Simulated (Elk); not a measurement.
# TlI under changes of volume

One of the cells (36.991 Å³/atom); the others are scaled copies at fixed shape and fractional positions:

```xyz
2
Lattice="4.1980 0.0000 0.0000 0.0000 4.1980 0.0000 0.0000 0.0000 4.1980" Properties=species:S:1:pos:R:3 pbc="T T T"
Tl    0.0000    0.0000    0.0000
I     2.0990    2.0990    2.0990
```

```yaml
Program: Elk 11.2.3 (patched build)
Functional: LDA
Potentials_or_basis: APW+lo converged
rgkmax: 10
k_mesh: 6 × 6 × 6
Occupations: fermi-dirac, width 0.05 eV
Spin: no spin polarisation
```

| volume (Å³/atom) | energy over the lowest point (meV/atom) | gap on the mesh (eV) |
| --- | --- | --- |
| 34.772 | 0.00 | 1.25 |
| 35.511 | 5.27 | 1.33 |
| 36.251 | 12.56 | 1.40 |
| 36.991 | ? | ? |
| 37.731 | 32.15 | 1.53 |
| 38.471 | 44.00 | 1.60 |
| 39.211 | 57.06 | 1.65 |

Q: What does the run at 36.991 Å³/atom give?

A: Energy over the lowest point 21.61 meV/atom; gap on the mesh 1.47 eV.

Worked out: A Birch-Murnaghan fit of order 3 (a polynomial in V^(-2/3)) to the other rows has no minimum within the range. It gives 21.59 meV/atom at 36.991 Å³/atom, against the run's 21.61. A straight line through the other rows of the gap, of slope 3.34 eV per unit of ln V, gives 1.46 eV, against the run's 1.47.

Energies are extrapolated to zero smearing.

Caveats: spin-orbit coupling is left out, which as a rule narrows the gap of such compounds by several tenths of an eV; some core charge leaks from the spheres.

A mesh can miss the band edges.

Run times: 7 timed runs behind this (LDA equation of state; inputs of 2 atoms) took 37 to 44 s of wall time each (median 39 s), on 2 threads of Arm Neoverse V1. Launch command: `OMP_NUM_THREADS=2 elk`. The hosts were shared with other jobs, which can slow a run.
